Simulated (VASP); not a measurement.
Write the native input for VASP 6.6.1 that does the following.

* Task: relaxation of cell and atoms
* Functional: PBE
* Potentials or basis: VASP PAW PBE potentials, release 64 (Mg, Zn, O)
* Cutoff: 600 eV
* k mesh: 10 × 10 × 4
* Occupations: gaussian, width 0.02 eV
* Spin: no spin polarisation
* Dipole correction: no
* Further INCAR settings: ALGO = Fast; EDIFF = 1e-07; IBRION = 2; EDIFFG = -0.005; NSW = 100; ISIF = 3

The structure of Mg3ZnO4 lies in POSCAR:

```
Mg3ZnO4
1.0
    3.0261890000      0.0000000000      0.0000000000
    0.0000000000      3.0261890000      0.0000000000
    0.0000000000      0.0000000000      8.5532360000
Mg Zn O
3 1 4
Direct
    0.5000000000      0.5000000000      0.7504300000
    0.0000000000      0.0000000000      0.5000000000
    0.5000000000      0.5000000000      0.2495700000
    0.0000000000      0.0000000000      0.0000000000
    0.0000000000      0.0000000000      0.2530800000
    0.5000000000      0.5000000000      0.0000000000
    0.0000000000      0.0000000000      0.7469200000
    0.5000000000      0.5000000000      0.5000000000
```

The cell comes from a database or a generator and needn't be the stable form of this composition.

One way to write it, as run:

INCAR

```
SYSTEM = Mg3ZnO4
PREC = Accurate
ENCUT = 600
EDIFF = 1E-7
ISMEAR = 0
SIGMA = 0.02
LREAL = .FALSE.
LASPH = .TRUE.
NELM = 100
ALGO = Fast
ISIF = 3
LWAVE = .FALSE.
LCHARG = .FALSE.
GGA = PE
IBRION = 2
NSW = 100
EDIFFG = -0.005
```

KPOINTS

```
Automatic mesh
0
G
  10 10 4
  0 0 0
```

Potentials or basis: VASP PAW PBE potentials, release 64 (Mg, Zn, O).

Launch:

```sh
$ cat potpaw_PBE.64/Mg/POTCAR potpaw_PBE.64/Zn/POTCAR potpaw_PBE.64/O/POTCAR > POTCAR
$ mpirun -np 1 vasp_std > vasp.out
```

It gave:

```json
{
  "Relaxed volume": "9.73 Å³/atom",
  "Relaxed cell": "a = 3.021 Å, b = 3.021 Å, c = 8.533 Å, α = 90.00°, β = 90.00°, γ = 90.00°",
  "Space group after relaxing (to 0.05 Å)": "P4/mmm (No. 123)",
  "Energy gained by relaxing": "0.2 meV/atom",
  "Ionic steps": "7",
  "Pressure after relaxing": "0.0 GPa",
  "Largest force after relaxing": "0.004 eV/Å",
  "Band gap on the k mesh": "2.46 eV, indirect (least direct gap 3.30 eV)"
}
```

Wall time 3.8 min on 1 thread of Intel(R) Xeon(R) 6975P-C (Granite Rapids), on a shared host, peak memory 0.31 GiB.
